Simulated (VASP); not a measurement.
PbO (Litharge):

```
Pb O
1.0
     3.99000    0.00000    0.00000
     0.00000    3.99000    0.00000
     0.00000    0.00000    5.01000
Pb O
2 2
Direct
  0.50000 0.00000 0.76000
  0.00000 0.50000 0.24000
  0.50000 0.50000 0.00000
  0.00000 0.00000 0.00000
```

Base run:

| Property | Result |
| --- | --- |
| Program | VASP 6.6.1 |
| Functional | HSE06 |
| Potentials or basis | VASP PAW PBE potentials, release 64 (Pb_d, O) |
| Cutoff | 520 eV |
| k mesh | 6 × 6 × 4 |
| Occupations | gaussian, width 0.02 eV |
| Spin | no spin polarisation |

Its results: band gap on the k mesh 1.83 eV, indirect (least direct gap 3.23 eV); pressure -0.7 GPa; largest force 0.590 eV/Å.

Q: The run is repeated on the same cell with these changes: functional from HSE06 to r2SCAN-EpsX. What comes out?

A: Band gap on the k mesh 2.20 eV, indirect (least direct gap 3.52 eV); pressure -1.4 GPa; largest force 0.576 eV/Å.

Caveats: the PAW data sets were made with another functional, which shifts forces and pressure a little; spin-orbit coupling is left out, which as a rule narrows the gap of such compounds by several tenths of an eV.

Not every run made on this cell is shown here.

Wall time of the runs with 4 atoms in the input: HSE06 band structure, 54 min; r2SCAN-EpsX band structure, 59 min. They ran on 4 MPI ranks of AMD EPYC 9R45 (Zen 5). Launch command: `mpirun -np 4 vasp_std > vasp.out`. Each time covers all that its run computed. The hosts were shared with other jobs.
